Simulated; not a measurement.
Input and command of a calculation (plane waves; scalar-relativistic PAW potentials unless the input names others):

```yaml
crystal:
  lattice:
    - [0.0967356, 3.4735662, 3.3270588]
    - [3.3830082, 0.0412074, 3.382587]
    - [3.4968726, 3.6429588, -0.072657]
  atoms:
    - { symbol: Cs, position: [-0.0052535613, -0.025039886, 0.0596410256] }
    - { symbol: Cl, position: [0.5052535613, 0.525039886, 0.4403589744] }
basis:
  ecutwfc: 420
kpoints:
  mp_grid: { grid: [6, 6, 6] }
hamiltonian:
  xc: pbe
scf:
  occupations: { method: methfessel_paxton, width: 0.005 }
  mixing: { preconditioner: none }
output:
  forces: true
  eigenvalues: true
  stress: true
```

```bash
dft run input.yaml --threads 1 --pin off --max-ram 1331MiB --backend cpu --events-out ev --progress --plain --runs-dir out
```

Abridged log:
```
Pseudopotentials: kind: paw
Pseudopotential: Cs, paw, valence charge 9, recommended cutoff 420 eV (normal)
Pseudopotential: Cl, paw, valence charge 7, recommended cutoff 420 eV (normal)
Functional definition: PBE
Crystal: 2 atoms, lattice volume = 81.272 Å³
Basis set: ecut = 420 eV, 1571 PW (Γ), exchange–correlation on 72×64×72 points (8 copies of the dense FFT grid, shifted against one another)
Bands: 12, of which v1, the nominal top of the filled ones, is band 8 counted from 1 (7 counted from 0)
Symmetry: 1 space group operations
Space group: P1 (ITA 1), of the structure as read, at distance tolerance 4.3e-5 Å
k-points: 112 of 216 (time reversal used)
Initial density: superposition of atomic densities (neutral atoms: chi_scale 0, normalization atom), corrected by the library's trained network
Initial wavefunctions: pseudopotential atomic-orbital guess
Functional: x = pbe(κ = 0.804, μ = 0.21951497), c = pbe(β = 0.06672455)
SCF iter   1: F=—  HF=-6754.038564 eV  |F-HF|=—  |Δ(HF+E_count)|=         —  Δρ=3.05e-4  dr2=1.12e-4  ethr=1.77e-3  ⟨swp⟩=7.6  Hψ=9583  notcnv=0
SCF iter   2: F=—  HF=-6754.038718 eV  |F-HF|=—  |Δ(HF+E_count)|=   1.54e-4  S|Δr|=    0.00e0  Δρ=1.49e-4  dr2=1.63e-5  ethr=7.00e-7  ⟨swp⟩=3.2  Hψ=4589  notcnv=0
SCF iter   3: F=—  HF=-6754.038762 eV  |F-HF|=—  |Δ(HF+E_count)|=   4.33e-5  S|Δr|=    0.00e0  Δρ=4.71e-5  dr2=1.45e-6  ethr=1.02e-7  ⟨swp⟩=2.1  Hψ=2492  notcnv=0
SCF iter   4: F=—  HF=-6754.038768 eV  |F-HF|=—  |Δ(HF+E_count)|=   6.48e-6  S|Δr|=    0.00e0  Δρ=1.10e-5  dr2=1.44e-7  ethr=9.08e-9  ⟨swp⟩=2.0  Hψ=2521  notcnv=0
SCF iter   5: F=-6754.038768 eV  HF=-6754.038768 eV  |F-HF|=3.37e-8  |Δ(HF+E_count)|=   1.44e-7  S|Δr|=    0.00e0  Δρ=3.95e-6  dr2=8.61e-9  ethr=6.25e-10  ⟨swp⟩=6.0  Hψ=6588  notcnv=0
SCF 1 converged in 5 iterations: F = -6754.038768 eV  dr2 = 8.61e-9
SCF converged after 5 iterations
Stability not checked: this state was not tested for a lower state beside it, because cold or Methfessel-Paxton smearing, or corrected tetrahedra, fill the levels in a way that the test cannot read (fill_not_monotonic; see scf.lower_state_search)
Free energy (F): -6754.038768 eV
Harris-Foulkes:  -6754.038768 eV  (|F-HF|=3.37e-8)
Internal energy: -6754.038768 eV  (E = F + TS)
E sigma→0 (E₀):  -6754.038768 eV
Fermi energy:    4.104298 eV
Step filling:    the computed levels leave a gap of 4.9655 eV = 993.1 smearing widths at the electron count; against every level under it full and every level over it empty, smearing changes F+E_penalty+E_count by +0.00e0 meV and its σ→0 estimate by +0.00e0 meV
--- Forces (eV/Å), atoms counted from 1 ---
  atom   1  Cs    -0.37669310    -0.40011795     0.29787862
  atom   2  Cl     0.37669449     0.40012179    -0.29788005
--- Stress (GPa, compression-positive) ---
        2.734705      -0.553967       0.327418
       -0.553967       2.627954       0.453450
        0.327418       0.453450       2.366415
  P = ⅓ Tr σ = 2.5764 GPa (25.764 kbar)
```

Apart from outputs and empty bands, the input differs from a reference run on usual settings in scf.mixing.preconditioner: not typed → "none"; scf.occupations.method: "gaussian" → "methfessel_paxton"; scf.occupations.width: 0.02 → 0.005. The reference, at the same geometry (not necessarily relaxed), gave pressure 2.58 GPa, largest force 0.625 eV/Å, gap on the mesh 4.97 eV. This run converged in 5 SCF iterations (reference: 6) with an energy at zero smearing within 0.01 meV/atom of the reference's, pressure 2.58 GPa, largest force 0.625 eV/Å, gap on the mesh 4.97 eV.

Time and hardware: of two timed runs behind this (inputs of 2 atoms), the shorter took 20 s of wall time and the longer 23 s, on one thread (processor not recorded). Among them: PBE single point, 20 s. The program was a development build.
